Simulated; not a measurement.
# Si (Cmce): band structure with LDA

Aim: the band structure of Si with LDA.

Program: an electronic-structure code. These are calculated values, not measurements. Logs are shortened: lines on timing, memory, paths and dates and some standing lists are left out, and cuts for length are marked.

## 1. Starting point

It takes space group Cmce (No. 64, orthorhombic). Conventional cell: a = 8.750 Å, b = 5.155 Å, c = 5.183 Å, α = 90.00°, β = 90.00°, γ = 90.00°. Si (site symmetry 2) is surrounded by 10 Si at 2.60 to 2.84 Å. Si (site symmetry m) has 9 Si at 2.41 to 2.77 Å as nearest neighbours.

This isn't the form of Si at room conditions, which is diamond.

## 2. Band structure, LDA

input.yaml reads:

```yaml
crystal:
  lattice:
    - [4.375222, -2.577344, 0.0]
    - [4.375222, 2.577344, 0.0]
    - [0.0, 0.0, 5.183067]
  atoms:
    - { symbol: Si, position: [0.794285, 0.794285, 0.0] }
    - { symbol: Si, position: [0.294285, 0.294285, 0.5] }
    - { symbol: Si, position: [0.205715, 0.205715, 0.0] }
    - { symbol: Si, position: [0.705715, 0.705715, 0.5] }
    - { symbol: Si, position: [0.15562, 0.84438, 0.67413] }
    - { symbol: Si, position: [0.84438, 0.15562, 0.32587] }
    - { symbol: Si, position: [0.34438, 0.65562, 0.17413] }
    - { symbol: Si, position: [0.65562, 0.34438, 0.82587] }
hamiltonian:
  xc: lda
  pseudopotentials: { kind: paw }
kpoints:
  mp_grid: { grid: [6, 6, 5] }
  band_path:
    path:
      - [[0.0, 0.0, 0.0], [0.3367530189, -0.3367530189, 0.0], [0.0, -0.5, 0.0], [0.0, -0.5, -0.5], [0.3367530189, -0.3367530189, -0.5], [0.0, 0.0, -0.5], [0.0, 0.0, 0.0], [-0.5, -0.5, 0.0], [-0.3367530189, -0.6632469811, 0.0], [-0.3367530189, -0.6632469811, -0.5], [-0.5, -0.5, -0.5], [-0.5, -0.5, 0.0]]
      - [[0.0, 0.0, -0.5], [-0.5, -0.5, -0.5]]
    npoints: 10
scf:
  occupations: { method: fermi_dirac, width: 0.05 }
  n_extra_bands: 20
output:
  forces: true
  stress: true
  eigenvalues: true
  fatbands: true
```

Potentials or basis: built-in PAW.

Command:

```bash
> dft run input.yaml --threads 4 --pin off --max-ram 11264MiB --backend cpu --events-out ev --progress --plain --runs-dir out
```

What it wrote:

```text
Warning: RAYON_NUM_THREADS=4 ignored (pool sized by the plan → 4); use --threads N
scf.n_extra_bands = 20 over 16 filled bands (N_el = 32.0): the run solves 36 bands
Engine: dft, aarch64-unknown-linux-gnu
Pseudopotentials: kind: paw
Pseudopotential: Si, paw, valence charge 4, recommended cutoff 420 eV (normal), Si.paw
Functional definition: SPW92
  exchange = slater_x
  correlation = pw_c
Crystal: 8 atoms, lattice volume = 116.893 Å³
Basis set: ecut = 420 eV, 2287 PW (Γ)
Bands: 36, of which v1, the nominal top of the filled ones, is band 16 counted from 1 (15 counted from 0)
Symmetry: 8 space group operations
Space group: Cmce (ITA 64), of the structure as read, at distance tolerance 4.9e-5 Å
k-points: 39 of 180
Non-local potential: Si, projectors of the file, l = 0: 2, l = 1: 2, l = 2: 2
PAW form: soft (Blöchl's): semilocal exchange-correlation on the pseudo side does not see the compensation charge
PAW frozen core: Si, regenerated for the run's functional, and the local potential with it (the file was generated under x = pbe(κ = 0.804, μ = 0.2195149727645171), c = pbe(β = 0.06672455060314922))
PAW one-centre angular grid: Si, 110 points (default); XC on 64 Gauss nodes
Initial density: superposition of atomic densities (neutral atoms: chi_scale 0, normalization atom), corrected by the library's trained network
Initial wavefunctions: pseudopotential atomic-orbital guess
Functional: x = slater, c = lda
SCF iter   1: F=—  HF=-4866.432902 eV  |F-HF|=—  |Δ(HF+E_count)|=         —  Δρ=5.13e-3  dr2=2.62e-2  ethr=1.77e-3  ⟨swp⟩=5.4  Hψ=6799  notcnv=0  defer=282
preconditioner: auto → Kerker (q_TF=auto, 2.198 Å⁻¹)  [metal: Δε(μ)=0.014 eV  Ē_g=10.882 eV  σ=0.050 eV  W_gap=0.07  n_scr=20 (ndim 8)  ℏωp=19.4 eV  f_vac=0.000  D(μ)=3.69/eV (n_scr^D=20)]
SCF iter   2: F=—  HF=-4866.426853 eV  |F-HF|=—  |Δ(HF+E_count)|=   6.05e-3  Δρ=2.99e-3  dr2=9.39e-3  ethr=8.18e-5  ⟨swp⟩=1.1  Hψ=1721  notcnv=0  defer=364
SCF iter   3: F=—  HF=-4866.423253 eV  |F-HF|=—  |Δ(HF+E_count)|=   3.60e-3  Δρ=2.70e-4  dr2=9.01e-5  ethr=2.94e-5  ⟨swp⟩=2.1  Hψ=1597  notcnv=0  defer=364
SCF iter   4: F=—  HF=-4866.423229 eV  |F-HF|=—  |Δ(HF+E_count)|=   2.47e-5  Δρ=6.06e-5  dr2=2.60e-6  ethr=2.82e-7  ⟨swp⟩=2.1  Hψ=1608  notcnv=0  defer=364
iter 5 did not close the SCF: its close was put off for the readings that it lacked (scf_convergence_deferred on its scf_iter line)
SCF iter   5: F=-4866.423229 eV  HF=-4866.423229 eV  |F-HF|=2.95e-9  |Δ(HF+E_count)|=   6.26e-8  Δρ=7.60e-6  dr2=4.31e-8  ethr=8.11e-9  ⟨swp⟩=2.0  Hψ=1600  notcnv=0  defer=364
SCF iter   6: F=-4866.423229 eV  HF=-4866.423229 eV  |F-HF|=5.59e-10  |Δ(HF+E_count)|=   5.94e-9  Δρ=1.22e-6  dr2=1.87e-9  ethr=1.35e-10  ⟨swp⟩=9.1  Hψ=7414  notcnv=0
SCF 1 converged in 6 iterations: F = -4866.423229 eV  dr2 = 1.87e-9
NSCF: frozen V_eff on 122 k-points
SCF converged after 6 iterations
Free energy (F): -4866.423229 eV
Harris-Foulkes:  -4866.423229 eV  (|F-HF|=5.59e-10)
Internal energy: -4866.393345 eV  (E = F + TS)
E sigma→0 (E₀):  -4866.408287 eV
Entropy (-TS):   -0.029884 eV (-3.735 meV/atom)
Fermi energy:    10.310055 eV
--- Per-component energies (eV) ---
  E_band       = 147.956179
  E_kinetic    = 331.223289
  E_local      = -3.053361  (includes V_loc(G=0)·N_el)
  E_nonlocal   = 211.655186
  E_hartree    = 6.998736
  E_xc         = -446.084233
  E_vxc        = -386.769429  (∫ρ·V_xc dr)
  E_paw        = -3884.829710  (= ΣΔE_a)
  E_vpaw       = -19.096928  (= ΣTr[D̂ρ^β])
  E_aug_tail   = 0.000052  (compensation charges beyond the density's cutoff)
  E_ewald      = -1082.977951
  E_core_change = 0.674646  (= ΣΔE_core)
  E_smearing   = -0.029884  (= −TS)
  E_closure    = 0.000000  (closes the sum)
  Σ components = -4866.423229   (vs F -4866.423229, Δ=0.00e0)
--- Forces (eV/Å), atoms counted from 1 ---
  atom   1  Si    -0.00947945     0.00000000     0.00000000
  atom   2  Si    -0.00947945     0.00000000     0.00000000
  atom   3  Si     0.00947945     0.00000000     0.00000000
  atom   4  Si     0.00947945     0.00000000     0.00000000
  atom   5  Si     0.00000000     0.06984162     0.01505963
  atom   6  Si     0.00000000    -0.06984162    -0.01505963
  atom   7  Si     0.00000000    -0.06984162     0.01505963
  atom   8  Si     0.00000000     0.06984162    -0.01505963
  max |Σ_I F_I| component: 1.39e-17 eV/Å
--- Stress (GPa, compression-positive) ---
       -3.339792       0.000000       0.000000
        0.000000      -3.654509       0.000000
        0.000000       0.000000      -2.529358
  P = ⅓ Tr σ = -3.1746 GPa (-31.746 kbar)
--- Band table (eV; the first three rows and the last of 39) ---
  k-point 0: bands = ["-4.0069", "1.0516", "1.5455", "2.5948", "2.9943", "3.0686", "3.3034", "3.5584", "4.2083", "7.6553", "7.7127", "7.9586", "7.9994", "8.0106", "8.0413", "8.4373", "8.5321", "8.5536", "8.9518", "9.0676", "11.0446", "15.9744", "16.0807", "16.6260", "16.6362", "16.6491", "17.3543", "17.4789", "18.5144", "20.4351", "20.7578", "20.8029", "21.0018", "21.0195", "21.1916", "21.2946"]
  k-point 1: bands = ["-3.7919", "-0.6044", "2.7906", "3.1944", "3.2755", "3.4990", "3.5804", "3.7448", "4.3949", "5.9225", "6.3963", "6.4821", "6.6793", "6.8642", "7.2287", "9.6974", "10.4373", "10.4734", "10.7337", "10.9181", "12.2316", "12.9754", "16.6529", "16.6815", "16.7927", "16.8268", "17.5703", "18.2392", "18.5221", "18.6682", "18.8878", "18.8884", "19.2501", "19.9492", "20.4295", "20.6826"]
  k-point 2: bands = ["-3.1486", "-2.0822", "3.3721", "3.7639", "3.8570", "3.9888", "4.1847", "4.6856", "4.8449", "4.9161", "5.2274", "5.3543", "5.5205", "6.0212", "6.3391", "9.1483", "12.7384", "12.9100", "12.9187", "13.1493", "13.2988", "14.4279", "15.5301", "15.5765", "15.9850", "16.0310", "16.0388", "16.6640", "17.2688", "17.5741", "17.7921", "18.0302", "18.0395", "18.9626", "19.2094", "19.3538"]
  k-point 38: bands = ["-1.6380", "-0.8611", "-0.5787", "0.1847", "1.7939", "2.4772", "2.9755", "3.6372", "7.5787", "8.3328", "8.9899", "9.0176", "9.4282", "9.4690", "9.8249", "10.3123", "10.3807", "10.4093", "11.3278", "11.5623", "11.7943", "12.2489", "12.9104", "13.5773", "13.8717", "13.8955", "15.0808", "15.2247", "17.3237", "18.0932", "18.1956", "18.8389", "18.9847", "19.3224", "19.7717", "19.8627"]
```

Wall time 6 s (4 threads of Arm Neoverse V2, shared host); peak memory 0.5 GiB.

Results:

* Free energy: -4866.4232 eV
* Pressure: -3.2 GPa
* Largest force: 0.071 eV/Å
* Band gap on the k mesh: none (metal or under the smearing width)

Forces on the atoms (eV/Å):
```
Si  -0.009  0.000  0.000
Si  -0.009  0.000  0.000
Si   0.009  0.000  0.000
Si   0.009  0.000  0.000
Si   0.000  0.070  0.015
Si   0.000 -0.070 -0.015
Si   0.000 -0.070  0.015
Si   0.000  0.070 -0.015
```

Levels at the corners of the path, in eV from the Fermi level:
```csv
point,band 13,band 14,band 15,band 16,band 17,band 18,band 19,band 20
Γ,-2.31,-2.30,-2.27,-1.87,-1.78,-1.76,-1.36,-1.24
X,-0.58,-0.04,0.22,0.31,0.45,1.36,1.95,1.97
S,-2.03,-2.03,-1.57,-1.57,1.43,1.43,2.78,2.78
R,-0.84,-0.84,-0.55,-0.55,-0.47,-0.47,0.88,0.88
A,-1.10,-1.10,0.03,0.03,0.33,0.33,2.72,2.72
Z,-4.77,-4.77,-2.59,-2.59,3.52,3.52,3.61,3.61
Γ,-2.31,-2.30,-2.27,-1.87,-1.78,-1.76,-1.36,-1.24
Y,-2.03,-2.01,-1.33,-1.25,1.12,2.20,2.49,2.52
X1,-0.58,-0.04,0.22,0.31,0.45,1.36,1.95,1.97
A1,-1.10,-1.10,0.03,0.03,0.33,0.33,2.72,2.72
T,-0.76,-0.76,-0.66,-0.66,-0.19,-0.19,0.76,0.76
Y,-2.03,-2.01,-1.33,-1.25,1.12,2.20,2.49,2.52
Z,-4.77,-4.77,-2.59,-2.59,3.52,3.52,3.61,3.61
T,-0.76,-0.76,-0.66,-0.66,-0.19,-0.19,0.76,0.76
```

Caveat: the PAW data sets come from PBE, with cores solved anew for the run's functional, which leaves a small shift of forces and pressure.
